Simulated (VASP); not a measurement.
AlAs:

```
As Al
1.0
     0.00000    2.83040    2.83040
     2.83040    0.00000    2.83040
     2.83040    2.83040    0.00000
As Al
1 1
Direct
  0.75000 0.75000 0.75000
  0.00000 0.00000 0.00000
```

- Program: VASP 6.6.1
- Task: single point
- Functional: PBE
- Potentials or basis: VASP PAW PBE potentials, release 64 (As, Al)
- Cutoff: 520 eV
- k mesh: 8 × 8 × 8
- Occupations: fermi-dirac, width 0.05 eV
- Spin: no spin polarisation

On this cell: pressure 2.8 GPa; largest force zero by symmetry; band gap on the k mesh 1.43 eV, indirect (least direct gap 2.06 eV).

The same run follows on a disturbed copy (atoms moved at random, drawn with an rms of 0.05 Å):

```
As Al
1.0
     0.00000    2.83040    2.83040
     2.83040    0.00000    2.83040
     2.83040    2.83040    0.00000
As Al
1 1
Direct
  0.74729 0.75182 0.73766
  0.99711 0.98821 0.00603
```

Question: What does the disturbed cell give?

Answer: The energy moves by +10.8 meV/atom; pressure 2.9 GPa; largest force 0.665 eV/Å; band gap on the k mesh 1.26 eV, indirect (least direct gap 1.90 eV).

Forces in eV/Å, atoms in the order of the input:
```
As   0.185  0.505 -0.392
Al  -0.185 -0.505  0.392
```

Stress tensor (GPa, compression positive):
```
 2.95  1.22 -1.58
 1.22  2.84 -0.55
-1.58 -0.55  2.89
```

A k mesh can miss the band edges.

Cost: of two timed runs behind this (PBE single point; inputs of 2 atoms), the shorter took 10 s of wall time and the longer 93 s, on one MPI rank of Intel Xeon Platinum 8488C (Sapphire Rapids). Launch command: `mpirun -np 1 vasp_std > vasp.out`. The hosts were shared, so the times are rough.
